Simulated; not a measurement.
The following input was run with an electronic-structure code.

```yaml
crystal:
  lattice:
    - [1.797503265, 1.0377889939, 9.2542660307]
    - [-1.797503265, 1.0377889939, 9.2542660307]
    - [0.0, -2.0755779879, 9.2542660307]
  atoms:
    - { symbol: Ti, position: [0.6195569707, 0.6195569707, 0.6195569707] }
    - { symbol: Ti, position: [0.3804430293, 0.3804430293, 0.3804430293] }
    - { symbol: Te, position: [0.2209183119, 0.2209183119, 0.2209183119] }
    - { symbol: Te, position: [0.7790816881, 0.7790816881, 0.7790816881] }
    - { symbol: P, position: [0.0, 0.0, 0.0] }
basis:
  ecutwfc: 420
kpoints:
  mp_grid: { grid: [12, 12, 12] }
hamiltonian:
  xc: pbe
  dispersion: d3bj
scf:
  occupations: { method: gaussian, width: 0.1 }
output:
  forces: true
  stress: true
  eigenvalues: true
relax:
  adjacent_minimum: "off"
  f_tol: 0.005
  max_steps: 80
  cell: { stress_tol: 0.05 }
```

Command:
```bash
dft run input.yaml --threads 2 --pin off --max-ram 5120MiB --backend cpu --events-out ev --progress --plain --runs-dir out
```

These are results of an electronic-structure code, DFT PBE+D3(BJ), scalar-relativistic, plane waves, PAW, not measurements.

From the run's log, abridged (final results; tables in files aren't shown):

```
SCF 2 converged in 6 iterations: F = -19722.205903 eV  dr2 = 5.67e-12
SCF converged after 6 iterations
Free energy (F): -19722.205903 eV
Harris-Foulkes:  -19722.205903 eV  (|F-HF|=3.64e-12)
Internal energy: -19722.194311 eV  (E = F + TS)
E sigma→0 (E₀):  -19722.200107 eV
Entropy (-TS):   -0.011591 eV (-2.318 meV/atom)
Fermi energy:    12.000283 eV
--- Per-component energies (eV) ---
  E_band       = -744.501147
  E_kinetic    = 983.785161
  E_local      = -4075.437261  (includes V_loc(G=0)·N_el)
  E_nonlocal   = -569.979823
  E_hartree    = 2273.138022
  E_xc         = -509.557608
  E_vxc        = -519.137556  (∫ρ·V_xc dr)
  E_paw        = -11989.911451  (= ΣΔE_a)
  E_vpaw       = -1110.007435  (= ΣTr[D̂ρ^β])
  E_aug_tail   = -0.000163  (compensation charges beyond the density's cutoff)
  E_ewald      = -5831.481834
  E_disp       = -2.749353  (pairwise vdW)
  E_smearing   = -0.011591  (= −TS)
--- Forces (eV/Å), atoms counted from 1 ---
  atom   1  Ti     0.00000000     0.00000000     0.00010520
  atom   2  Ti     0.00000000     0.00000000    -0.00010520
  atom   3  Te     0.00000000     0.00000000     0.00117646
  atom   4  Te     0.00000000     0.00000000    -0.00117646
  atom   5  P      0.00000000     0.00000000     0.00000000
--- Stress (GPa, compression-positive) ---
       -0.004576       0.000000       0.000000
        0.000000      -0.004576       0.000000
        0.000000       0.000000      -0.022121
  P = ⅓ Tr σ = -0.0104 GPa (-0.104 kbar)
--- Band table (eV; the first three rows and the last of 189) ---
  k-point 0: bands = ["-45.0844", "-45.0721", "-24.5402", "-24.5402", "-24.5389", "-24.5389", "-24.5097", "-24.5097", "-24.5070", "-24.5070", "-24.5001", "-24.4983", "-21.4057", "-21.3526", "-21.3526", "-21.3359", "-21.3359", "-21.3060", "-0.8260", "0.2254", "0.7502", "7.0268", "7.8351", "9.1488", "9.1488", "11.2694", "11.2694", "11.9214", "11.9214", "12.0811", "12.4054", "13.1585", "13.1585", "13.5918", "13.5918", "14.1504", "14.5260"]
  k-point 1: bands = ["-45.0838", "-45.0719", "-24.5403", "-24.5392", "-24.5390", "-24.5378", "-24.5102", "-24.5099", "-24.5076", "-24.5070", "-24.4994", "-24.4978", "-21.4036", "-21.3593", "-21.3544", "-21.3405", "-21.3365", "-21.3047", "-0.7314", "0.2960", "0.8075", "7.0949", "7.8097", "9.1143", "9.1553", "10.9160", "11.2849", "11.6625", "11.8012", "12.0107", "12.3367", "13.0384", "13.0428", "13.4144", "13.6813", "14.3159", "14.3882"]
  k-point 2: bands = ["-45.0822", "-45.0714", "-24.5405", "-24.5392", "-24.5365", "-24.5348", "-24.5115", "-24.5104", "-24.5090", "-24.5071", "-24.4976", "-24.4963", "-21.3995", "-21.3761", "-21.3591", "-21.3515", "-21.3382", "-21.3028", "-0.4541", "0.4959", "0.9722", "7.2565", "7.7227", "9.0618", "9.1626", "10.1534", "10.8613", "11.2877", "11.5324", "11.5653", "12.0157", "12.8347", "12.8827", "13.4059", "13.8943", "14.2593", "14.6036"]
  k-point 188: bands = ["-45.0844", "-45.0721", "-24.5402", "-24.5402", "-24.5389", "-24.5389", "-24.5097", "-24.5097", "-24.5070", "-24.5070", "-24.5002", "-24.4983", "-21.4057", "-21.3526", "-21.3526", "-21.3359", "-21.3359", "-21.3061", "-0.5135", "-0.4349", "1.2044", "6.0994", "9.1422", "9.1422", "9.8428", "10.3332", "11.3310", "11.3310", "11.9190", "11.9190", "12.6916", "13.1174", "13.1174", "13.3544", "13.3544", "14.1335", "14.8898"]
--- Relaxed structure (1 steps of the walk, 1 accepted, 1 SCFs on fresh bases) ---
  F+E_penalty+E_count = -19722.20590251 eV   max|allowed force component| = 1.176e-3 eV/Å   (the final SCF, on the basis selected at the relaxed cell)
  cell:  # Å, volume = 103.5791 Å³
    - [1.79750326, 1.03778899, 9.25426603]
    - [-1.79750326, 1.03778899, 9.25426603]
    - [0.0, -2.07557798, 9.25426603]
  atoms:
    - { symbol: Ti, position: [0.61955697, 0.61955697, 0.61955697] }
    - { symbol: Ti, position: [0.38044302, 0.38044302, 0.38044302] }
    - { symbol: Te, position: [0.2209183119, 0.2209183119, 0.22091831] }
    - { symbol: Te, position: [0.77908168, 0.77908168, 0.77908168] }
    - { symbol: P, position: [0.0, 0.0, 0.0] }
```

The relaxation met its thresholds.

The run took 36 s on 2 threads of Arm Neoverse V2 (shared host), peak memory 0.79 GiB.